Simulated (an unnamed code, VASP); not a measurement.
This is a calculation of CdS (Hawleyite) for VASP 6.6.1.

Contents of INCAR:

```
SYSTEM = CdS
ALGO = Normal
EDIFF = 1E-7
ENCUT = 520
GGA = PE
ISIF = 2
ISMEAR = -1
LASPH = .True.
LCHARG = .False.
LREAL = .False.
LWAVE = .False.
NBANDS = 16
NELM = 100
PREC = Accurate
SIGMA = 0.05
```

File KPOINTS:

```
k-points
0
Gamma
  8 8 8
  0 0 0
```

Contents of POSCAR:

```
CdS
1.0
    0.0000000000      2.8770830059      2.8770830059
    2.8770830059      0.0000000000      2.8770830059
    2.8770830059      2.8770830059      0.0000000000
Cd S
1 1
Direct
    0.0000000000      0.0000000000      0.0000000000
    0.7500000000      0.7500000000      0.7500000000
```

Potentials or basis: VASP PAW PBE potentials, release 64 (Cd, S).

Command:

```bash
$ cat potpaw_PBE.64/Cd/POTCAR potpaw_PBE.64/S/POTCAR > POTCAR
$ mpirun -np 1 vasp_std > vasp.out
```

Question: Translate it to the unnamed code. Potentials there: unnamed-code PAW.

Answer: As run (the cutoff follows the program's own potentials):

The input input.yaml:

```yaml
crystal:
  lattice:
    - [0.0, 2.8770830059, 2.8770830059]
    - [2.8770830059, 0.0, 2.8770830059]
    - [2.8770830059, 2.8770830059, 0.0]
  atoms:
    - { symbol: Cd, position: [0.0, 0.0, 0.0] }
    - { symbol: S, position: [0.75, 0.75, 0.75] }
hamiltonian:
  xc: pbe
  pseudopotentials: { kind: paw }
kpoints:
  mp_grid: { grid: [8, 8, 8] }
scf:
  occupations: { method: fermi_dirac, width: 0.05 }
output:
  forces: true
  stress: true
  eigenvalues: true
```

Potentials or basis: unnamed-code PAW.

Launch:

```console
$ dft run input.yaml --threads 1 --pin off --max-ram 3584MiB --backend cpu --events-out ev --progress --plain --runs-dir out
```

Both were run:

|  | VASP | unnamed code | unnamed code less VASP |
| --- | --- | --- | --- |
| gap on the k mesh at the Fermi level (eV) | 1.24 | 1.23 | -0.007 |
| least direct gap on the mesh (eV) | 1.24 | 1.23 | -0.007 |
| pressure (GPa) | 6.2 | 5.8 | -0.43 |

The two sets of potentials don't hold the same shells in valence.

Cost of the runs:

- unnamed code: 1.9 s of wall time on 1 thread of an Intel Xeon at 2.3 GHz, started by `dft run input.yaml --threads 1 --pin off --max-ram 3584MiB --backend cpu --events-out ev --progress --plain --runs-dir out`.

Each time is that of a single run on a shared host, so it is rough. A run may also have computed things that aren't shown. The unnamed code was a development build.
